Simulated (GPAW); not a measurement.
CrAs2: band structure with PBEsol

Crystal: CrAs2.

```
As Cr
1.0
     4.42316   -1.59983    0.00000
     4.42316    1.59983    0.00000
    -3.71225    0.00000    6.40797
As Cr
4 2
Direct
  0.14904 0.14904 0.03561
  0.85096 0.85096 0.96439
  0.59577 0.59577 0.39680
  0.40423 0.40423 0.60320
  0.84563 0.84563 0.29843
  0.15437 0.15437 0.70157
```

The cell comes from a database or a generator and needn't be the stable form of this composition.

| Property | Result |
| --- | --- |
| Program | GPAW 26.7.0 |
| Task | band structure |
| Functional | PBEsol |
| Potentials or basis | PAW data sets generated in the run's folder for this functional |
| Cutoff | 600 eV |
| Basis | pw |
| k mesh | 6 × 6 × 3 |
| Occupations | fermi-dirac, width 0.05 eV |
| Spin | collinear spin, ferromagnetic start |
| Starting moments | [0.0, 0.0, 0.0, 0.0, 3.0, 3.0] μB |
| Maxiter | 150 |
| Band path | XGY,LGZ,NGM,RG |
| Band points | 60 |

- Pressure: -2.4 GPa
- Largest force: 0.215 eV/Å
- Band gap along the path: none (metal or under the smearing width)
- Net moment: 0.00 μB per cell

Forces in eV/Å, atoms in the order of the input:
```
As   0.079  0.000 -0.002
As  -0.079  0.000  0.002
As   0.172  0.000 -0.130
As  -0.172  0.000  0.130
Cr   0.014  0.000  0.136
Cr  -0.014  0.000 -0.136
```

Stress tensor (GPa, compression positive):
```
-1.60  0.00  0.51
 0.00 -2.96  0.00
 0.51  0.00 -2.75
```

Levels at the corners of the path, in eV from the Fermi level:
Spin up:
```csv
point,band 12,band 13,band 14,band 15,band 16,band 17,band 18,band 19,band 20,band 21
X,-1.57,-1.25,-1.01,-0.71,-0.42,0.77,0.82,0.96,1.48,2.11
Γ,-2.01,-1.55,-1.35,-1.14,-0.37,0.36,1.39,1.70,2.15,2.15
Y,-1.89,-1.68,-1.26,-0.83,-0.78,0.79,0.99,1.10,1.49,1.99
L,-1.27,-1.21,-0.84,-0.64,-0.63,-0.34,0.91,1.83,2.08,2.09
Γ,-2.01,-1.55,-1.35,-1.14,-0.37,0.36,1.39,1.70,2.15,2.15
Z,-2.42,-2.26,-1.71,-1.41,0.18,0.51,0.63,1.10,1.25,1.43
N,-2.44,-2.29,-1.98,-1.12,-0.47,0.24,0.53,0.61,1.28,1.82
Γ,-2.01,-1.55,-1.35,-1.14,-0.37,0.36,1.39,1.70,2.15,2.15
M,-2.44,-2.29,-1.98,-1.12,-0.47,0.24,0.53,0.61,1.28,1.82
R,-2.42,-2.26,-1.71,-1.41,0.18,0.51,0.63,1.10,1.25,1.43
Γ,-2.01,-1.55,-1.35,-1.14,-0.37,0.36,1.39,1.70,2.15,2.15
```
Spin down:
```csv
point,band 12,band 13,band 14,band 15,band 16,band 17,band 18,band 19,band 20,band 21
X,-1.57,-1.25,-1.01,-0.71,-0.42,0.77,0.82,0.96,1.48,2.11
Γ,-2.01,-1.55,-1.35,-1.14,-0.37,0.36,1.39,1.70,2.15,2.15
Y,-1.89,-1.68,-1.26,-0.83,-0.78,0.79,0.99,1.10,1.49,1.99
L,-1.27,-1.21,-0.84,-0.64,-0.63,-0.34,0.91,1.83,2.08,2.09
Γ,-2.01,-1.55,-1.35,-1.14,-0.37,0.36,1.39,1.70,2.15,2.15
Z,-2.42,-2.26,-1.71,-1.41,0.18,0.51,0.63,1.10,1.25,1.43
N,-2.44,-2.29,-1.98,-1.12,-0.47,0.24,0.53,0.61,1.28,1.82
Γ,-2.01,-1.55,-1.35,-1.14,-0.37,0.36,1.39,1.70,2.15,2.15
M,-2.44,-2.29,-1.98,-1.12,-0.47,0.24,0.53,0.61,1.28,1.82
R,-2.42,-2.26,-1.71,-1.41,0.18,0.51,0.63,1.10,1.25,1.43
Γ,-2.01,-1.55,-1.35,-1.14,-0.37,0.36,1.39,1.70,2.15,2.15
```

Wall time 10 min on 1 thread of Arm Neoverse V2 (shared host), peak memory 0.72 GiB.

Caveat: the starting moments collapsed, and a magnetic state may lie lower; the program warned that so skewed a cell can give wrong results.
